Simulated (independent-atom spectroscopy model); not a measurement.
Calculated with the Sherman equation for a thick sample under monochromatic light: primary fluorescence only, ideal detector. Only a fixed set of main lines is modelled (Kα, Kβ; from Sc Lℓ, Lη, Lα, Lβ1-4,6,15, Lγ1-3; from Gd Mα and Mβ, which are rough), and Siegbahn partners within 80 eV are merged at their weighted mean. Lines under 1 keV or 0.3 % are left out. Conditions: 59.54 keV photons, incidence 60°, take-off 40° from the surface.

Question: Which composition gives this spectrum?

```
energy (keV)  relative intensity
       6.960                0.30
       7.893                 9.1
       8.905                 3.1
       9.023                 8.6
       9.163                 4.3
       9.346                 2.4
      10.516                 1.1
      10.866                 1.1
      21.020                51.9
      21.177               100.0
      23.809                36.0
      24.299                 6.3
```

A. HfPd₂
B. Hf₂Pd
C. HfPd₅
D. HfPd₃

Answer: B. Assignments: 6.960 Hf Lℓ, 7.893 Hf Lα1,2, 8.905 Hf Lβ4, 9.023 Hf Lβ1, 9.163 Hf Lβ3, 9.346 Hf Lβ2,15, 10.516 Hf Lγ1, 10.866 Hf Lγ2,3, 21.020 Pd Kα2, 21.177 Pd Kα1, 23.809 Pd Kβ1,3, 24.299 Pd Kβ2. In a thick sample the intensity ratios also depend on absorption in the matrix, so the composition follows only by matching a full calculation.
